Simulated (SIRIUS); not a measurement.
Runs of SIRIUS 7.10.0 on Th. Symmetry: Im-3m, No. 229, cubic system. Conventional cell: a = 4.110 Å, b = 4.110 Å, c = 4.110 Å, α = 90.00°, β = 90.00°, γ = 90.00°. Around Th (site symmetry m-3m) lie 8 Th at 3.56 Å. This isn't the form of Th at room conditions, which is fcc.

```tsv
level	U	form of the Hubbard term	hubbard projectors	start of the occupations	gap on the mesh (eV)	pressure (GPa)
PBEsol+U	Th f U = 4 eV	simplified (Dudarev)	orthogonalised atomic orbitals	the program's own	none	(a)
PBEsol+U	Th f U = 8 eV	simplified (Dudarev)	orthogonalised atomic orbitals	the program's own	none	(b)
PBEsol	-	-	-	-	none	-6.3
PBEsol+U	Th f U = 6 eV	simplified (Dudarev)	orthogonalised atomic orbitals	the program's own	none	-0.1
PBEsol+U	Th f U = 2 eV	simplified (Dudarev)	orthogonalised atomic orbitals	the program's own	none	-3.7
```

Alike in all rows: task single point; potentials or basis in-house norm-conserving actinide files, PBE (scalar relativistic); no spin polarisation; cell as given; k mesh 9 × 9 × 9; cutoff (eV) 960; smearing fermi-dirac 0.05 eV.

Estimate the missing entries.

(a) -1.6; (b) 1.2.

Caveats: the potentials were made for another functional, which shifts forces and pressure; spin-orbit coupling is left out, which moves the levels of the heavy elements; U without spin polarisation on a metal has little footing (some runs); the U is typed as a test and isn't derived for this compound (some runs).

A k mesh can miss the band edges, and the runs leave out spin-orbit coupling on Th.

A gap of «none» marks a metal or a gap under the smearing width.

Runs at the PBE level aren't shown here.

Wall-clock times: PBEsol single point, 43 s; PBEsol+U single point (4 runs), 44 to 78 s each. They ran on one thread of Arm Neoverse V1. The times give a sense of scale, and aren't a controlled comparison. The hosts were shared with other jobs, which can slow a run.
